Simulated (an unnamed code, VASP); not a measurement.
Given: the input of a run of the unnamed code on CdH2O2.

input.yaml

```yaml
crystal:
  lattice:
    - [3.5155259648, 0.0, 0.0]
    - [-1.7577629824, 3.0445347932, 0.0]
    - [0.0, 0.0, 4.64297929]
  atoms:
    - { symbol: Cd, position: [0.0, 0.0, 0.0] }
    - { symbol: O, position: [0.3333333333, 0.6666666667, 0.240628] }
    - { symbol: O, position: [0.6666666667, 0.3333333333, 0.759372] }
    - { symbol: H, position: [0.3333333333, 0.6666666667, 0.44903928] }
    - { symbol: H, position: [0.6666666667, 0.3333333333, 0.55096072] }
hamiltonian:
  xc: pbe
  pseudopotentials: { kind: paw }
kpoints:
  mp_grid: { grid: [9, 9, 6] }
scf:
  occupations: { method: fermi_dirac, width: 0.05 }
output:
  forces: true
  stress: true
  eigenvalues: true
```

Potentials or basis: unnamed-code PAW.

The run is started by

```bash
$ dft run input.yaml --threads 2 --pin off --max-ram 5120MiB --backend cpu --events-out ev --progress --plain --runs-dir out
```

Problem. Translate it to VASP 6.6.1. Potentials there: VASP PAW PBE potentials, release 64 (Cd, O, H).

Solution. As run (the cutoff follows the program's own potentials):

Contents of INCAR:

```
SYSTEM = CdH2O2
PREC = Accurate
ENCUT = 520
EDIFF = 1E-7
ISMEAR = -1
SIGMA = 0.05
LREAL = .False.
LASPH = .True.
NELM = 60
ALGO = Normal
ISIF = 2
LWAVE = .False.
LCHARG = .False.
GGA = PE
NBANDS = 21
```

Contents of KPOINTS:

```
regular mesh
0
Gamma
  9 9 6
  0 0 0
```

The input POSCAR:

```
CdH2O2
1.0
    3.5155259648      0.0000000000      0.0000000000
   -1.7577629824      3.0445347932      0.0000000000
    0.0000000000      0.0000000000      4.6429792900
Cd O H
1 2 2
Direct
    0.0000000000      0.0000000000      0.0000000000
    0.3333333333      0.6666666667      0.2406280000
    0.6666666667      0.3333333333      0.7593720000
    0.3333333333      0.6666666667      0.4490392800
    0.6666666667      0.3333333333      0.5509607200
```

Potentials or basis: VASP PAW PBE potentials, release 64 (Cd, O, H).

Command:

```bash
$ cat potpaw_PBE.64/Cd/POTCAR potpaw_PBE.64/O/POTCAR potpaw_PBE.64/H/POTCAR > POTCAR
$ mpirun -np 1 vasp_std > vasp.out
```

Both were run:

|  | VASP | unnamed code | unnamed code less VASP |
| --- | --- | --- | --- |
| gap on the k mesh at the Fermi level (eV) | 1.75 | 1.77 | +0.012 |
| least direct gap on the mesh (eV) | 2.09 | 2.10 | +0.011 |
| pressure (GPa) | 4.3 | 3.5 | -0.76 |
| largest component of the traceless stress (GPa) | 0.63 | 0.31 | -0.318 |
| rms of the force components (eV/Å) | 0.170 | 0.126 | -0.0441 |

Atom by atom the forces differ by 0.047 eV/Å (rms over components). The two sets of potentials don't hold the same shells in valence.

Caveats: an odd mesh through Γ misses points on the zone boundary, where band edges often lie (VASP); odd divisions of the mesh miss points on the zone boundary, where band edges often lie, so the gap on the mesh can be too wide (unnamed code); the pressure holds a Pulay correction of +0.7 GPa for the finite cutoff (unnamed code). Expect the measured gap to be larger: semilocal functionals such as PBE lack the derivative discontinuity.

How long it took:

|  | unnamed code | VASP |
| --- | --- | --- |
| wall time | 1.3 s | not given |
| run on | 2 threads | 1 core |
| processor | Arm Neoverse V2 | Intel Xeon Platinum 8488C (Sapphire Rapids) |
| launch command | `dft run input.yaml --threads 2 --pin off --max-ram 5120MiB --backend cpu --events-out ev --progress --plain --runs-dir out` | `mpirun -np 1 vasp_std > vasp.out` |

Each run was timed once on a shared host, so it is rough. A run may also have computed things that aren't shown. The unnamed code was a development build.
